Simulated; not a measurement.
Y2GeRh3:

```
CELL_PARAMETERS angstrom
2.78859 1.60999 3.93949
-2.78859 1.60999 3.93949
0.00000 -3.21998 3.93949
ATOMIC_POSITIONS crystal
Rh 0.50000 0.00000 0.00000
Rh 0.00000 0.50000 0.00000
Rh 0.00000 0.00000 0.50000
Y 0.37066 0.37066 0.37066
Y 0.62934 0.62934 0.62934
Ge 0.00000 0.00000 0.00000
```

The cell comes from a database or a generator and needn't be the stable form of this composition.

| Property | Result |
| --- | --- |
| Program | unnamed code |
| Task | single point |
| Functional | PBE |
| Potentials or basis | built-in PAW |
| Cutoff | 420 eV (not typed: the program's choice for these potentials) |
| k mesh | 6 × 6 × 6 |
| Occupations | fermi-dirac, width 0.05 eV |
| Spin | no spin polarisation |

On this cell: pressure 2.5 GPa; largest force 0.059 eV/Å; band gap on the k mesh none (metal or under the smearing width).

The same run follows on a disturbed copy (atoms moved at random, drawn with an rms of 0.05 Å):

```xyz
6
Lattice="2.7886 1.6100 3.9395 -2.7886 1.6100 3.9395 0.0000 -3.2200 3.9395" Properties=species:S:1:pos:R:3 pbc="T T T"
Rh    1.3920    0.8308    1.8900
Rh   -1.3763    0.7470    2.0014
Rh   -0.0391   -1.6450    1.9988
Y     0.0435    0.0494    4.3893
Y    -0.0076   -0.0129    7.4634
Ge   -0.0391   -0.0006    0.0270
```

Problem. What does the disturbed cell give?

Solution. The energy (extrapolated to zero smearing) moves by +15.9 meV/atom; pressure 3.0 GPa; largest force 0.754 eV/Å; band gap on the k mesh none (metal or under the smearing width).

Forces in eV/Å, atoms in the order of the input:
```
Rh   0.028 -0.382  0.649
Rh  -0.542  0.512  0.104
Rh   0.474  0.220 -0.135
Y   -0.326 -0.344  0.055
Y    0.127  0.229 -0.272
Ge   0.238 -0.234 -0.401
```

Stress tensor (GPa, compression positive):
```
 2.27 -0.14 -0.32
-0.14  3.16 -0.28
-0.32 -0.28  3.56
```

Cost: of two timed runs behind this (PBE single point; inputs of 6 atoms), the shorter took 7.2 s of wall time and the longer 30 s, on 2 threads of Arm Neoverse V1. Launch command: `dft run input.yaml --threads 2 --pin off --max-ram 5120MiB --backend cpu --events-out ev --progress --plain --runs-dir out`. The hosts were shared, so the times are rough. The program was a development build.
